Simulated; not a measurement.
The system is InGaN2.

```xyz
4
Lattice="3.3993 0.0000 0.0000 -1.6996 2.9439 0.0000 0.0000 0.0000 5.5516" Properties=species:S:1:pos:R:3 pbc="T T T"
In    0.0000    0.0000    5.5427
Ga    1.6996    0.9813    2.7500
N     0.0000    0.0000    3.3433
N     1.6996    0.9813    0.8084
```

The cell comes from a database or a generator and needn't be the stable form of this composition.

Base run:

```yaml
Program: an electronic-structure code
Functional: LDA
Potentials_or_basis: built-in PAW
Cutoff: 420 eV
Density_cutoff: 1680 eV
k_mesh: 9 × 9 × 5
Occupations: fermi-dirac, width 0.05 eV
Spin: no spin polarisation
```

Its results: band gap on the k mesh 0.22 eV, direct; pressure -9.4 GPa; largest force 0.063 eV/Å.

Question: The run is repeated on the same cell with these changes: functional from LDA to r2SCAN; cutoff from 420 eV to 500 eV; density cutoff from 1680 eV to 2000 eV. What comes out?

Answer: Band gap on the k mesh 0.54 eV, direct; pressure -4.8 GPa; largest force 0.053 eV/Å.

r2SCAN gives the wider gap, since meta-GGAs in the generalised Kohn-Sham scheme recover part of the derivative discontinuity.

Caveats: spin-orbit coupling is left out, which moves the levels of the heavy elements; the PAW data sets come from PBE, with cores solved anew for the run's functional, which leaves a small shift of forces and pressure.

Not every run made on this cell is shown here.

Wall times with 4 atoms in the input: LDA band structure, 5 s; r2SCAN band structure, 7.7 s. They ran on 2 threads of Intel Xeon 6975P-C (Granite Rapids). Launch command: `dft run input.yaml --threads 2 --pin off --max-ram 5632MiB --backend cpu --events-out ev --progress --plain --runs-dir out`. Each time covers all that its run computed. The hosts were shared, so the times are rough. The program was a development build.
